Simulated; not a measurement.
The system is EuP.

```
Eu P
1.0
     0.00000    2.95807    2.95807
     2.95807    0.00000    2.95807
     2.95807    2.95807    0.00000
Eu P
1 1
Direct
  0.00000 0.00000 0.00000
  0.50000 0.50000 0.50000
```

The cell comes from a database or a generator and needn't be the stable form of this composition.

- Program: an electronic-structure code
- Task: single point
- Functional: PBE
- Potentials or basis: built-in PAW
- Cutoff: 420 eV (not typed: the program's choice for these potentials)
- k mesh: 8 × 8 × 8
- Occupations: fermi-dirac, width 0.05 eV
- Spin: collinear spin, ferromagnetic start
- Starting moments: [7.0, 0.0] μB

On this cell: pressure -1.5 GPa; largest force zero by symmetry; net moment 6.22 μB per cell; site moments Eu +6.41; P -0.24 μB; band gap on the k mesh none (metal or under the smearing width).

The same run follows on a disturbed copy (atoms moved at random, drawn with an rms of 0.05 Å):

```
Eu P
1.0
     0.00000    2.95807    2.95807
     2.95807    0.00000    2.95807
     2.95807    2.95807    0.00000
Eu P
1 1
Direct
  0.99899 0.00098 0.00464
  0.50192 0.50289 0.50554
```

Q: What does the disturbed cell give?

A: The energy (extrapolated to zero smearing) moves by +0.4 meV/atom; pressure -1.5 GPa; largest force 0.074 eV/Å; net moment 6.22 μB per cell; site moments Eu +6.41; P -0.23 μB; band gap on the k mesh none (metal or under the smearing width).

Forces in eV/Å, atoms in the order of the input:
```
Eu   0.031  0.042  0.053
P   -0.031 -0.042 -0.053
```

Caveats: spin-orbit coupling is left out, which moves the levels of the heavy elements; a cell with one magnetic atom can't hold antiferromagnetic order, which such compounds often take; without U or exact exchange the f levels are misplaced, which can close gaps and shift moments and volumes.

Of two timed runs behind this (PBE single point; inputs of 2 atoms), the shorter took 2.4 s of wall time and the longer 31 s, on 2 threads of Arm Neoverse V2. Launch command: `dft run input.yaml --threads 2 --pin off --max-ram 5120MiB --backend cpu --events-out ev --progress --plain --runs-dir out`. The hosts were shared, and the program was a development build.
